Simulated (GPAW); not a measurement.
## BeSe: dielectric tensor with PBE

The system is BeSe.

```xyz
2
Lattice="0.0000 2.5350 2.5350 2.5350 0.0000 2.5350 2.5350 2.5350 0.0000" Properties=species:S:1:pos:R:3 pbc="T T T"
Se    3.8025    3.8025    3.8025
Be    0.0000    0.0000    0.0000
```

```yaml
Program: GPAW 26.7.0
Task: dielectric tensor
Functional: PBE
Potentials_or_basis: GPAW PAW data sets (gpaw-data 1.2.1)
Cutoff: 600 eV
Basis: pw
k_mesh: 7 × 7 × 7
Occupations: fermi-dirac, width 0.001 eV
Spin: no spin polarisation
Response_ecut: 80 eV
Maxiter: 150
Response_k_mesh: 23 × 23 × 23
Response_bands: 24
Kernels: "[\"RPA\", \"Bootstrap\", \"LR0.2\"]"
Coarser_k_mesh: 16 × 16 × 16
```

```
Band gap on the k mesh                  : 2.66 eV, indirect (least direct gap 4.70 eV)
Electronic dielectric tensor (diagonal) : 5.56
```

Electronic dielectric tensor:
```
5.56 0.00 0.00
0.00 5.56 0.00
0.00 0.00 5.56
```

Wall time 12 min on 1 thread of Intel(R) Xeon(R) Processor @ 2.50GHz (Skylake/Cascade Lake), with other jobs on the host, peak memory 0.6 GiB.

Caveat: the long-wavelength limit can be off by a per cent or two; an odd mesh through Γ misses points on the zone boundary, where band edges often lie.
